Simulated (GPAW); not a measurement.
Zn:

```xyz
1
Lattice="0.0000 1.9648 1.9648 1.9648 0.0000 1.9648 1.9648 1.9648 0.0000" Properties=species:S:1:pos:R:3 pbc="T T T"
Zn    0.0000    0.0000    0.0000
```

This isn't the form of Zn at room conditions, which is hcp.

```yaml
Program: GPAW 26.7.0
Task: relaxation of cell and atoms
Functional: BLYP
Potentials_or_basis: PAW data sets generated in the run's folder for this functional
Cutoff: 600 eV
Basis: pw
k_mesh: 10 × 10 × 10
Occupations: fermi-dirac, width 0.05 eV
Spin: no spin polarisation
```

At the start: pressure 5.6 GPa; volume 15.17 Å³/atom.

Task: How do energy, volume and symmetry change on relaxing?

Result: Over 4 steps the energy falls by 26.9 meV/atom and the volume is 16.74 Å³/atom (+10.3 %); space group Fm-3m (No. 225, to 0.05 Å).

The path:
```tsv
step	energy change (eV)	largest force (eV/Å)	pressure (GPa)	volume (Å³)
1	0.0000	0.0000	5.64	15.17
2	-0.0109	0.0000	4.14	15.52
3	-0.0268	0.0000	0.31	16.63
4	-0.0269	0.0000	0.03	16.74
```

Final structure:
```
CELL_PARAMETERS angstrom
0.00000 2.03017 2.03017
2.03017 0.00000 2.03017
2.03017 2.03017 0.00000
ATOMIC_POSITIONS crystal
Zn 0.00000 0.00000 0.00000
```

Caveat: the real-space grid changes only in steps as the cell moves.

Run time: the BLYP cell relaxation behind this took 22 s of wall time on one thread of Arm Neoverse V2. The host was shared with other jobs, which can slow a run.
